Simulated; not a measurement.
## K₂CaC₂O₆: field gradients at two levels of theory

Cell: a computed structure from the Materials Project (it need not be an observed phase), its atoms then relaxed with PBE in this cell.

```cif
data_K2CaC2O6
_symmetry_space_group_name_H-M 'R-3m:H'
_symmetry_Int_Tables_number 166
_cell_length_a 5.3911
_cell_length_b 5.3911
_cell_length_c 17.9067
_cell_angle_alpha 90.000
_cell_angle_beta 90.000
_cell_angle_gamma 120.000
loop_
_atom_site_label
_atom_site_type_symbol
_atom_site_symmetry_multiplicity
_atom_site_Wyckoff_symbol
_atom_site_fract_x
_atom_site_fract_y
_atom_site_fract_z
K K 6 c 0.0000 0.0000 0.7899
Ca Ca 3 a 0.0000 0.0000 0.0000
C C 6 c 0.0000 0.0000 0.4123
O O 18 h 0.1387 0.8613 0.5871
```

One atom of each set is listed; the run and its k-mesh use a cell of 11 atoms with edges of 6.73, 6.73, 6.73 Å.

First run. The numbers come from a DFT calculation (PBE, plane waves and PAW, scalar-relativistic, 420 eV cutoff, Γ-centred 5×5×5 k-points, Fermi–Dirac smearing 0.02 eV).

```tsv
site	V_zz (10²¹ V/m²)	η
K	2.31	0.00
Ca	0.084	0.00
C	2.58	0.00
O	12.04	0.98
```

Second run. The same atoms and settings, except that the functional is r2SCAN and the cutoff is 500 eV.

Problem. Given the first result, estimate the second.

Solution. 

```json
{"site": "K", "V_zz": "2.43", "η": "0.00", "change of V_zz": "+0.12"}
{"site": "Ca", "V_zz": "0.089", "η": "0.00", "change of V_zz": "0.00"}
{"site": "C", "V_zz": "3.08", "η": "0.00", "change of V_zz": "+0.50"}
{"site": "O", "V_zz": "12.48", "η": "0.97", "change of V_zz": "+0.44"}
```

The largest change of V_zz is on C, from 2.58 to 3.08. In per cent, |V_zz| changes by +5 on K, +19 on C, +4 on O (all sites that start above 0.5).

For the second run: The largest force is 0.5 eV/Å, so the atoms aren't at the calculated equilibrium and relaxing them would move these values.

Timing: of two timed runs behind this (inputs of 11 atoms), the shorter needed 29 s of wall time and the longer 32 s, on one thread of Arm Neoverse V1. Launch command: `dft run input.yaml --threads 1 --pin off --max-ram 2560MiB --backend cpu --events-out ev --progress --plain --runs-dir out`. The hosts were shared with other jobs. The program was a development build.
